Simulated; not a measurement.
# LiBr under changes of volume

One of the cells (20.812 Å³/atom); the others are scaled copies at fixed shape and fractional positions:

```
Br Li
1.0
     0.00000    2.75065    2.75065
     2.75065    0.00000    2.75065
     2.75065    2.75065    0.00000
Br Li
1 1
Cartesian
  2.7506 2.7506 2.7506
  0.0000 0.0000 0.0000
```

```yaml
Program: an electronic-structure code
Functional: PBEsol
Potentials_or_basis: built-in PAW
Cutoff: "420 eV (not typed: the program's choice for these potentials)"
k_mesh: 8 × 8 × 8
Occupations: fermi-dirac, width 0.05 eV
Spin: no spin polarisation
```

| volume (Å³/atom) | energy over the lowest point (meV/atom) | pressure (GPa) | gap on the mesh (eV) |
| --- | --- | --- | --- |
| 19.563 | ? | ? | ? |
| 19.979 | 0.00 | -0.3 | 4.95 |
| 20.395 | 1.37 | -0.8 | 4.85 |
| 20.812 | 4.09 | -1.3 | 4.77 |
| 21.228 | 7.99 | -1.7 | 4.68 |
| 21.644 | 12.97 | -2.1 | 4.60 |
| 22.060 | 18.90 | -2.5 | 4.53 |

Q: What does the run at 19.563 Å³/atom give?

A: Energy over the lowest point 0.13 meV/atom; pressure 0.4 GPa; gap on the mesh 5.04 eV.

Worked out: A Birch-Murnaghan fit of order 3 (a polynomial in V^(-2/3)) to the other rows has its minimum at 19.80 Å³/atom, just outside them, with B0 = V·E''(V) = 29 GPa and B' = 4.3. It gives 0.12 meV/atom at 19.563 Å³/atom, against the run's 0.13, and -dE/dV = 0.4 GPa, against 0.4. A straight line through the other rows of the gap, of slope -4.24 eV per unit of ln V (its deformation potential), extrapolates to 5.03 eV, against the run's 5.04.

Energies are extrapolated to zero smearing.

Caveats: the PAW data sets come from PBE, with cores solved anew for the run's functional, which leaves a small shift of forces and pressure.

Spin-orbit coupling on Br is left out.

Timing: 7 timed runs behind this (PBEsol single point; inputs of 2 atoms) took 0.48 to 0.5 s of wall time each (median 0.48 s), on 2 threads of Arm Neoverse V2. Launch command: `dft run input.yaml --threads 2 --pin off --max-ram 5632MiB --backend cpu --events-out ev --progress --plain --runs-dir out`. The hosts were shared, and the program was a development build.
